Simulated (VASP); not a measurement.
Crystal: CdAu.

```
Cd Au
1.0
     3.32000    0.00000    0.00000
     0.00000    3.32000    0.00000
     0.00000    0.00000    3.32000
Cd Au
1 1
Direct
  0.50000 0.50000 0.50000
  0.00000 0.00000 0.00000
```

| Quantity | Value |
| --- | --- |
| Program | VASP 6.6.1 |
| Task | relaxation of cell and atoms |
| Functional | PBE |
| Potentials or basis | VASP PAW PBE potentials, release 64 (Cd, Au) |
| Cutoff | 600 eV |
| k mesh | 12 × 12 × 12 |
| Occupations | methfessel-paxton, width 0.1 eV |
| Spin | no spin polarisation |

At the start: pressure 7.1 GPa; volume 18.30 Å³/atom.

Q: Where does the relaxation end?

A: Over 3 steps the energy falls by 25.0 meV/atom and the volume is 19.52 Å³/atom (+6.7 %); space group Pm-3m (No. 221, to 0.05 Å).

Step by step:
| step | energy change (eV) | largest force (eV/Å) | pressure (GPa) | volume (Å³) |
| --- | --- | --- | --- | --- |
| 1 | 0.0000 | 0.0000 | 7.10 | 36.59 |
| 2 | -0.0235 | 0.0000 | -3.98 | 41.06 |
| 3 | -0.0500 | 0.0000 | -0.01 | 39.04 |

Final structure:
```yaml
crystal:
  lattice:
    - [3.39239, 0.00000, 0.00000]
    - [0.00000, 3.39239, 0.00000]
    - [0.00000, 0.00000, 3.39239]
  atoms:
    - { symbol: Cd, position: [0.50000, 0.50000, 0.50000] }
    - { symbol: Au, position: [0.00000, 0.00000, 0.00000] }
```

The PBE cell relaxation behind this (2 atoms in its input) took 84 s of wall time on one MPI rank of AMD EPYC 7R13 (Zen 3). Command: `mpirun -np 1 vasp_std > vasp.out`. The host was shared with other jobs.
